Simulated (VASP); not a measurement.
# Ti (P6_3/mmc) in VASP: settings compared

Aim: see how the results for Ti move with the level of theory and the settings. Levels: PBEsol+D3, optPBE-vdW, PBEsol, TB-mBJ. Tasks: equation of state, band structure, density of states, optical spectrum.

Program: VASP 6.6.1. These are calculated values, not measurements. Logs are shortened: lines on timing, memory, paths and dates and some standing lists are left out, and cuts for length are marked.

## Step 1: The crystal as given

It takes space group P6_3/mmc (No. 194, hexagonal). Conventional cell: a = 2.950 Å, b = 2.950 Å, c = 4.680 Å, α = 90.00°, β = 90.00°, γ = 120.00°. Around Ti (site symmetry -6m2) lie 12 Ti at 2.89 to 2.95 Å.

## Step 2: Equation of state, PBEsol+D3

File run.py:

```python
from ase.calculators.vasp import Vasp
from ase.eos import EquationOfState
from ase.io import Trajectory
from ase.io import read
from ase.units import GPa

atoms = read('Ti.cif', primitive_cell=True, subtrans_included=False)
calc = Vasp(
    directory='calc',
    xc='pbesol',
    pp='PBE',
    setups='minimal',
    prec='Accurate',
    encut=500,
    ediff=1e-07,
    ismear=1,
    sigma=0.1,
    lreal=False,
    lasph=True,
    nelm=80,
    algo='Fast',
    isif=2,
    lwave=False,
    lcharg=False,
    ivdw=11,
    kpts=[10, 10, 6],
    gamma=True,
)
atoms.calc = calc
cell = atoms.cell.copy()
volumes, energies = [], []
traj = Trajectory('eos.traj', 'w')
for x in [0.94, 0.96, 0.98, 1.0, 1.02, 1.04, 1.06]:
    atoms.set_cell(cell * x ** (1 / 3), scale_atoms=True)
    volumes.append(atoms.get_volume())
    energies.append(atoms.get_potential_energy())
    traj.write(atoms)
    print(f'{x:5.2f} {volumes[-1]:12.5f} {energies[-1]:14.6f}')

v0, e0, B = EquationOfState(volumes, energies, eos='vinet').fit()
print(f'V0 = {v0:.4f} A^3, E0 = {e0:.6f} eV, B = {B / GPa:.2f} GPa')
```

File Ti.cif:

```cif
data_Ti
_cell_length_a 2.95000000
_cell_length_b 2.95000000
_cell_length_c 4.68000000
_cell_angle_alpha 90.00000000
_cell_angle_beta 90.00000000
_cell_angle_gamma 120.00000000
_space_group_name_H-M_alt 'P6_3/mmc'
_space_group_name_Hall '-P 6c 2c'
_space_group_IT_number 194
loop_
_space_group_symop_operation_xyz
'x,y,z'
'-x,-y,-z'
'x-y,x,z+1/2'
'-x+y,-x,-z+1/2'
'-y,x-y,z'
'y,-x+y,-z'
'-x,-y,z+1/2'
'x,y,-z+1/2'
'-x+y,-x,z'
'x-y,x,-z'
'y,-x+y,z+1/2'
'-y,x-y,-z+1/2'
'-y,-x,-z+1/2'
'y,x,z+1/2'
'-x,-x+y,-z'
'x,x-y,z'
'-x+y,y,-z+1/2'
'x-y,-y,z+1/2'
'y,x,-z'
'-y,-x,z'
'x,x-y,-z+1/2'
'-x,-x+y,z+1/2'
'x-y,-y,-z'
'-x+y,y,z'
loop_
_atom_site_label
_atom_site_type_symbol
_atom_site_symmetry_multiplicity
_atom_site_Wyckoff_symbol
_atom_site_fract_x
_atom_site_fract_y
_atom_site_fract_z
_atom_site_occupancy
Ti1 Ti 2 c 0.6666666667 0.3333333333 0.7500000000 1
```

Potentials or basis: VASP PAW PBE potentials, release 64 (Ti).

Run with:

```console
$ python run.py
```

Log:

```text
0.94     33.15495     -17.319032
 0.96     33.86037     -17.292607
 0.98     34.56580     -17.256784
 1.00     35.27122     -17.212431
 1.02     35.97665     -17.160343
 1.04     36.68207     -17.101246
 1.06     37.38750     -17.035806
<dir> UserWarning: The minimum volume of your fit is not in your volumes.  You may not have a minimum in your dataset!
  warnings.warn(
V0 = 31.8262 A^3, E0 = -17.339809 eV, B = 127.47 GPa
```

OUTCAR:

```text
ENCUT = 500.000000
   EDIFF = 1.00e-07
   GGA = PS
   PREC = Accurate
   ISIF = 2
   ISMEAR = 1
   NELM = 80
   IVDW = 11
   LASPH = .TRUE.
   LREAL = .FALSE.
 IVDW          = 11

 ion  position               nearest neighbor table
   1  0.667  0.333  0.750-   2 2.95   2 2.95   2 2.95   2 2.95   2 2.95   2 2.95
   2  0.333  0.667  0.250-   1 2.95   1 2.95   1 2.95   1 2.95   1 2.95   1 2.95

  LATTYP: Found a hexagonal cell.
 ALAT       =     3.0078578261
 C/A-ratio  =     1.5864406780

  Lattice vectors:

 A1 = (   3.0078578261,   0.0000000000,   0.0000000000)
 A2 = (  -1.5039289131,   2.6048812884,   0.0000000000)
 A3 = (   0.0000000000,   0.0000000000,   4.7717880089)

Analysis of symmetry for initial positions (statically):
=====================================================================
 Subroutine PRICEL returns:
 Original cell was already a primitive cell.

 Routine SETGRP: Setting up the symmetry group for a
 hexagonal supercell.

 Subroutine GETGRP returns: Found 24 space group operations
 (whereof 12 operations were pure point group operations)
 out of a pool of 24 trial point group operations.

The static configuration has the point symmetry D_3d.
 The point group associated with its full space group is D_6h.

Analysis of symmetry for dynamics (positions and initial velocities):
=====================================================================
 Subroutine PRICEL returns:
 Original cell was already a primitive cell.

 Routine SETGRP: Setting up the symmetry group for a
 hexagonal supercell.

 Subroutine GETGRP returns: Found 24 space group operations
 (whereof 12 operations were pure point group operations)
 out of a pool of 24 trial point group operations.

The dynamic configuration has the point symmetry D_3d.
 The point group associated with its full space group is D_6h.

 Subroutine INISYM returns: Found 24 space group operations
 (whereof 12 operations are pure point group operations),
 and found     1 'primitive' translations

----------------------------------------------------------------------------------------

                                     Primitive cell

  volume of cell :      37.3875

  direct lattice vectors                    reciprocal lattice vectors
     3.007857826  0.000000000  0.000000000     0.332462522  0.191947327  0.000000000
    -1.503928913  2.604881288  0.000000000     0.000000000  0.383894654  0.000000000
     0.000000000  0.000000000  4.771788009     0.000000000  0.000000000  0.209565052

  length of vectors
     3.007857826  3.007857826  4.771788009     0.383894654  0.383894654  0.209565052

  position of ions in fractional coordinates (direct lattice)
     0.666666667  0.333333333  0.750000000
     0.333333333  0.666666667  0.250000000

  ion indices of the primitive-cell ions
   primitive index   ion index
                 1           1
                 2           2

----------------------------------------------------------------------------------------

 KPOINTS: KPOINTS created by Atomic Simulation Env

Automatic generation of k-mesh.
 Grid dimensions read from file:
 generate k-points for:   10   10    6

 Generating k-lattice:

  Cartesian coordinates                     Fractional coordinates (reciprocal lattice)
[... 40 lines left out ...]
  0.400000  0.100000  0.166667     24.000000
 [... further k-points ...]
   k-points           NKPTS =     56   k-points in BZ     NKDIM =     56   number of bands    NBANDS=      8
   number of dos      NEDOS =    301   number of ions     NIONS =      2
   total plane-waves  NPLWV =  20736
   dimension x,y,z NGX =    24 NGY =   24 NGZ =   36
   dimension x,y,z NGXF=    48 NGYF=   48 NGZF=   72
   ions per type =               2
   NGX,Y,Z   is equivalent  to a cutoff of  13.26, 13.26, 12.54 a.u.
   NGXF,Y,Z  is equivalent  to a cutoff of  26.53, 26.53, 25.08 a.u.
 SYSTEM =  unknown system
   PREC   = accura    normal or accurate (medium, high low for compatibility)
   ISTART =      0    job   : 0-new  1-cont  2-samecut
   ICHARG =      2    charge: 1-file 2-atom 10-const
   ISPIN  =      1    spin polarized calculation?
   LNONCOLLINEAR =      F non collinear calculations
   LSORBIT =      F    spin-orbit coupling
   LASPH  =      T    aspherical Exc in radial PAW
   ENCUT  =  500.0 eV  36.75 Ry    6.06 a.u.   5.48  5.48  8.70*2*pi/ulx,y,z
   NELM   =     80;   NELMIN=  2; NELMDL=  0     # of ELM steps
   EDIFF  = 0.1E-06   stopping-criterion for ELM
   LREAL  =      F    real-space projection
   EDIFFG = 0.1E-05   stopping-criterion for IOM
   NSW    =      0    number of steps for IOM
   IBRION =     -1    ionic relax: 0-MD 1-quasi-New 2-CG
   NFREE  =      0    steps in history (QN), initial steepest desc. (CG)
   ISIF   =      2    stress and relaxation
   ISYM   =      2    0-nonsym 1-usesym 2-fastsym
   POTIM  = 0.5000    time-step for ionic-motion
   TEBEG  =    0.0;   TEEND  =   0.0 temperature during run
   PSTRESS=    0.0 pullay stress
   NELECT =       8.0000    total number of electrons
   NUPDOWN=      -1.0000    fix difference up-down
   EMIN   =  10.00;   EMAX   =-10.00  energy-range for DOS
   EFERMI =   0.00;   METHOD = LEGACY
   ISMEAR =     1;   SIGMA  =   0.10  broadening in eV -4-tet -1-fermi 0-gaus
   EFERMI_NEDOS =   21; number of points for ismear=-14 and -15
   IALGO  =     68    algorithm
   IMIX   =      4    mixing-type and parameters
     AMIX     =   0.40;   BMIX     =  1.00
     AMIX_MAG =   1.60;   BMIX_MAG =  1.00
  volume/ion in A,a.u.               =      18.69       126.15
  Fermi-wavevector in a.u.,A,eV,Ry     =   0.979180  1.850383 13.045187  0.958794
  Thomas-Fermi vector in A             =   2.110014
   LORBIT       =      0    0 simple, 1 ext, 2 COOP (PROOUT), +10 PAW based schemes
   GGA     = PS    functional components
   LHFCALC =     F    Hartree Fock is set to
   AEXX    =    0.0000 exact exchange contribution
   IVDW    =    11    specifies the selected vdW correction
   LEPSILON=     F    determine dielectric tensor
   LRPA    =     F    only Hartree local field effects (RPA)
 non-spin polarized calculation
 RMM-DIIS sequential band-by-band and
 Methfessel and Paxton  Order N= 1 SIGMA  =   0.10
  energy-cutoff  :      500.00
  volume of cell :       37.39
 maximum number of plane-waves:       972
 NGX is ok and might be reduce to    24
   NGX = 11   NGY = 11   NGZ = 17

 number of electron       8.0000001 magnetization

 Free energy of the ion-electron system (eV)
  ---------------------------------------------------
  ext. energy  EPLUGINS =         0.00000000
  ---------------------------------------------------
  free energy    TOTEN  =       -16.38205572 eV

  energy without entropy =      -16.38095333  energy(sigma->0) =      -16.38168826

 E-fermi :   2.5108     XC(G=0): -10.8614

 val. band max:        2.5064140409   @ k =   0.2000   0.0000   0.3333
 cond. band min:       2.5116080201   @ k =   0.3000   0.3000   0.3333
 fundamental gap:      0.0051939792
 Fermi energy:         2.5107555895

 k-point     1 :       0.0000    0.0000    0.0000
  band No.  band energies     occupation
      1      -3.4175      2.00000
      2       0.0431      2.00000
      3       3.1204     -0.00000
      4       3.2309     -0.00000
      5       3.2309     -0.00000
      6       3.3120     -0.00000
      7       3.6680     -0.00000
      8       3.6680     -0.00000
[... 243 lines left out ...]
 k-point    24 :       0.4000    0.1000    0.1667
  band No.  band energies     occupation
      1       0.1927      2.00000
      2       0.7713      2.00000
      3       1.2275      2.00000
      4       1.6857      2.00000
      5       2.9113     -0.00000
      6       3.2183     -0.00000
      7       3.5518     -0.00000
      8       5.2515      0.00000

 [... further k-points ...]

------------------------ aborting loop because EDIFF is reached ----------------------------------------

 Edisp (eV)   -0.65412

 E8    (eV) :    -0.4102

  FORCE on cell =-STRESS in cart. coord.  units (eV):
  Direction    XX          YY          ZZ          XY          YZ          ZX
  --------------------------------------------------------------------------------------
  -------------------------------------------------------------------------------------
  Total      -3.58710    -3.58710    -3.70212    -0.00000     0.00000     0.00000
  in kB    -153.71892  -153.71892  -158.64815    -0.00000     0.00000     0.00000
  external pressure =     -155.36 kB  Pullay stress =        0.00 kB

 VOLUME and BASIS-vectors are now :
 -----------------------------------------------------------------------------
  energy-cutoff  :      500.00
  volume of cell :       37.39
      direct lattice vectors                 reciprocal lattice vectors
     3.007857826  0.000000000  0.000000000     0.332462522  0.191947327  0.000000000
    -1.503928913  2.604881288  0.000000000     0.000000000  0.383894654  0.000000000
     0.000000000  0.000000000  4.771788009     0.000000000  0.000000000  0.209565052

 POSITION                                       TOTAL-FORCE (eV/Angst)
 -----------------------------------------------------------------------------------
      1.50393      0.86829      3.57884         0.000000      0.000000      0.000000
     -0.00000      1.73659      1.19295        -0.000000     -0.000000      0.000000
 -----------------------------------------------------------------------------------
    total drift:                                0.000000     -0.000000     -0.000000

  FREE ENERGIE OF THE ION-ELECTRON SYSTEM (eV)
  ---------------------------------------------------
  free  energy   TOTEN  =       -17.0361732602 eV

  energy  without entropy=      -17.0350708746  energy(sigma->0) =      -17.03580580
```

INCAR:

```text
ENCUT = 500.000000
SIGMA = 0.100000
EDIFF = 1.00e-07
ALGO = Fast
GGA = PS
PREC = Accurate
ISIF = 2
ISMEAR = 1
NELM = 80
IVDW = 11
LASPH = .TRUE.
LCHARG = .FALSE.
LWAVE = .FALSE.
LREAL = .FALSE.
```

Wall time 76 s (1 thread of Intel Xeon 6975P-C (Granite Rapids), shared host); peak memory 0.16 GiB.

What came out:

- Equilibrium volume: 15.91 Å³/atom (rough: see the caveat)
- Bulk modulus at fixed shape and positions: 128 GPa (rough)

Energy against volume, from the lowest point:
```tsv
volume (Å³/atom)	energy (meV/atom)
16.577	0.00
16.930	13.21
17.283	31.12
17.636	53.30
17.988	79.34
18.341	108.89
18.694	141.61
```

Caveat: the minimum lies near or beyond the end of the volumes run; the cell was scaled at fixed shape and fractional positions, which overstates the stiffness of a crystal with free parameters, most of all of layers and chains; the PAW data sets were made with another functional, which shifts forces and pressure a little.

## Step 3: Band structure, optPBE-vdW

File run.py:

```python
from ase.calculators.vasp import Vasp
from ase.dft.bandgap import bandgap
from ase.io import read

atoms = read('Ti.cif', primitive_cell=True, subtrans_included=False)
calc = Vasp(
    directory='calc',
    xc='optpbe-vdw',
    pp='PBE',
    setups='recommended',
    prec='Accurate',
    encut=520,
    ediff=1e-06,
    ismear=1,
    sigma=0.1,
    lreal=False,
    lasph=True,
    nelm=100,
    algo='Normal',
    isif=2,
    lwave=False,
    lcharg=True,
    lmaxmix=4,
    kpts=[10, 10, 6],
    gamma=True,
    nbands=19,
)
atoms.calc = calc

print('energy (eV):', atoms.get_potential_energy())
print('free energy (eV):', atoms.get_potential_energy(force_consistent=True))
efermi = calc.get_fermi_level()
print('Fermi level (eV):', efermi)
path = atoms.cell.bandpath(npoints=40, eps=1e-4)
print('path:', path.path)
calc.set(kpts=path.kpts, reciprocal=True, icharg=11, isym=0, lcharg=False)
calc.calculate(atoms)
print('gap on the path (eV):', bandgap(calc, efermi=efermi)[0])
print('direct gap on the path (eV):', bandgap(calc, efermi=efermi, direct=True)[0])
```

Ti.cif is that of step 2.

Potentials or basis: VASP PAW PBE potentials, release 64 (Ti_sv).

Run with:

```console
$ python run.py
```

Log:

```text
<dir> UserWarning: vdW has been enabled, however no location for the vdw_kernel.bindat file has been specified. Set ASE_VASP_VDW environment variable to copy the vdW kernel.
  warnings.warn(
energy (eV): -9.26562486
free energy (eV): -9.26631195
Fermi level (eV): 8.12999753
path: GMKGALHA,LM,KH
gap on the path (eV): 0.0
direct gap on the path (eV): 0.0
```

OUTCAR:

```text
ENCUT = 520.000000
   EDIFF = 1.00e-06
   GGA = OR
   PREC = Accurate
   ICHARG = 11
   ISIF = 2
   ISMEAR = 1
   ISYM = 0
   NELM = 100
   LASPH = .TRUE.
   LREAL = .FALSE.

 ion  position               nearest neighbor table
   1  0.667  0.333  0.750-   2 2.89   2 2.89   2 2.89   2 2.89   2 2.89   2 2.89
   2  0.333  0.667  0.250-   1 2.89   1 2.89   1 2.89   1 2.89   1 2.89   1 2.89

IMPORTANT INFORMATION: All symmetrisations will be switched off!
[... 673 lines left out ...]
  in kB       17.2464053    -64.1320645    -29.8423050    167.9164287     -0.0022038      0.0010584
  external PRESSURE =     -25.5759881 kB  Pullay stress =       0.0000000 kB

 VOLUME and BASIS-vectors are now :
 -----------------------------------------------------------------------------
  energy-cutoff  :      520.00
  volume of cell :       35.27
      direct lattice vectors                 reciprocal lattice vectors
     2.950000000  0.000000000  0.000000000     0.338983051  0.195711956  0.000000000
    -1.475000000  2.554774941  0.000000000     0.000000000  0.391423911  0.000000000
     0.000000000  0.000000000  4.680000000     0.000000000  0.000000000  0.213675214

 POSITION                                       TOTAL-FORCE (eV/Angst)
 -----------------------------------------------------------------------------------
      1.47500      0.85159      3.51000        -0.674226     -0.312082     -0.000002
     -0.00000      1.70318      1.17000         0.674226      0.312082      0.000002
 -----------------------------------------------------------------------------------
    total drift:                                0.000013      0.000027      0.000026

  FREE ENERGIE OF THE ION-ELECTRON SYSTEM (eV)
  ---------------------------------------------------
  free  energy   TOTEN  =        -9.4329739633 eV

  energy  without entropy=       -9.4336075629  energy(sigma->0) =       -9.43318516

Total vdW correction in eV:      3.9268232
```

INCAR:

```text
AGGAC = 0.000000
ENCUT = 520.000000
SIGMA = 0.100000
EDIFF = 1.00e-06
ALGO = Normal
GGA = OR
PREC = Accurate
ICHARG = 11
ISIF = 2
ISMEAR = 1
ISYM = 0
LMAXMIX = 4
NBANDS = 19
NELM = 100
LASPH = .TRUE.
LCHARG = .FALSE.
LUSE_VDW = .TRUE.
LWAVE = .FALSE.
LREAL = .FALSE.
```

It took 51 s on 1 thread of Intel Xeon 6975P-C (Granite Rapids), shared host; peak memory 0.31 GiB.

What came out:

| Property | Result |
| --- | --- |
| Band gap along the path | none (metal or under the smearing width) |

Levels at the corners of the path, in eV from the Fermi level:
| point | band 9 | band 10 | band 11 | band 12 | band 13 | band 14 | band 15 | band 16 |
| --- | --- | --- | --- | --- | --- | --- | --- | --- |
| Γ | -6.05 | -2.62 | 0.75 | 0.75 | 0.80 | 0.84 | 1.23 | 1.23 |
| M | -2.27 | -2.09 | -1.78 | -0.58 | 0.48 | 0.62 | 1.14 | 3.24 |
| K | -1.62 | -1.35 | -1.35 | -1.23 | 0.24 | 0.24 | 1.47 | 2.95 |
| Γ | -6.05 | -2.62 | 0.75 | 0.75 | 0.80 | 0.84 | 1.23 | 1.23 |
| A | -4.23 | -4.23 | 0.07 | 0.07 | 0.66 | 0.66 | 0.66 | 0.66 |
| L | -2.46 | -2.46 | -0.80 | -0.80 | 1.34 | 1.34 | 1.69 | 1.69 |
| H | -1.18 | -1.18 | -1.04 | -1.04 | -0.21 | -0.21 | 1.63 | 1.63 |
| A | -4.23 | -4.23 | 0.07 | 0.07 | 0.66 | 0.66 | 0.66 | 0.66 |
| L | -2.46 | -2.46 | -0.80 | -0.80 | 1.34 | 1.34 | 1.69 | 1.69 |
| M | -2.27 | -2.09 | -1.78 | -0.58 | 0.48 | 0.62 | 1.14 | 3.24 |
| K | -1.62 | -1.35 | -1.35 | -1.23 | 0.24 | 0.24 | 1.47 | 2.95 |
| H | -1.18 | -1.18 | -1.04 | -1.04 | -0.21 | -0.21 | 1.63 | 1.63 |

Caveat: the log is that of the step along the path at fixed density, whose energy, stress, charges and moments have no meaning; the PAW data sets were made with another functional, which shifts forces and pressure a little.

(Part 1 of 2 ends here.)
